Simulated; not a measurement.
# Calculated electric field gradients for CaH2O2

The cell is a Materials Project structure (computed, not necessarily an observed phase).

Space group P2_1/c (No. 14); a = 5.3953, b = 6.0390, c = 5.9524 Å, β = 104.64°.

| site | Wyckoff | site symmetry | x | y | z |
| --- | --- | --- | --- | --- | --- |
| Ca | 4e | 1 | 0.3143 | 0.4298 | 0.6876 |
| H5 | 4e | 1 | 0.1315 | 0.9974 | 0.7001 |
| H9 | 4e | 1 | 0.2214 | 0.7216 | 0.9201 |
| O13 | 4e | 1 | 0.0737 | 0.1217 | 0.7768 |
| O17 | 4e | 1 | 0.4047 | 0.7385 | 0.9939 |

One atom of each set is listed.

All values are calculated (DFT, r2SCAN, plane waves and PAW, scalar-relativistic, 500 eV cutoff, Γ-centred 4×4×4 k-points, Fermi–Dirac smearing 0.02 eV), not measured.

V_zz is the principal component of the electric field gradient with the largest magnitude, η = (V_xx − V_yy)/V_zz and C_Q = eQV_zz/h.

⁴³Ca: I = 7/2, Q = -40.80 mb; H-2: I = 1, Q = 2.858 mb; ¹⁷O: I = 5/2, Q = -25.58 mb. Q values from Pyykkö, Mol. Phys. 116, 1328 (2018).

```csv
site,atoms,first shell,V_zz (10²¹ V/m²),η,C_Q (MHz)
Ca,4,7 O at 2.34–2.57 Å,-1.93,0.66,1.91
H5,4,1 O at 0.97 Å,4.28,0.01,0.296
H9,4,1 O at 0.98 Å; also 1 O at 1.82 Å,3.43,0.06,0.237
O13,4,"1 H at 0.97 Å; also 1 H at 1.82 Å, 3 Ca at 2.40–2.48 Å",13.54,0.02,-8.37
O17,4,1 H at 0.98 Å; also 4 Ca at 2.34–2.57 Å,11.27,0.11,-6.97
```

At H5 and H9 V_zz points along its bond to O (within 1°) in each case. At O13 and O17 V_zz points along its bond to H (within 3°) in each case.

Time and hardware: a run of the calculation behind this (20 atoms in its input) took 48 s on one thread of Intel Xeon Platinum 8375C (Ice Lake). Command: `dft run input.yaml --threads 1 --pin off --max-ram 2560MiB --backend cpu --events-out ev --progress --plain --runs-dir out`. The host was shared, and the program was a development build.
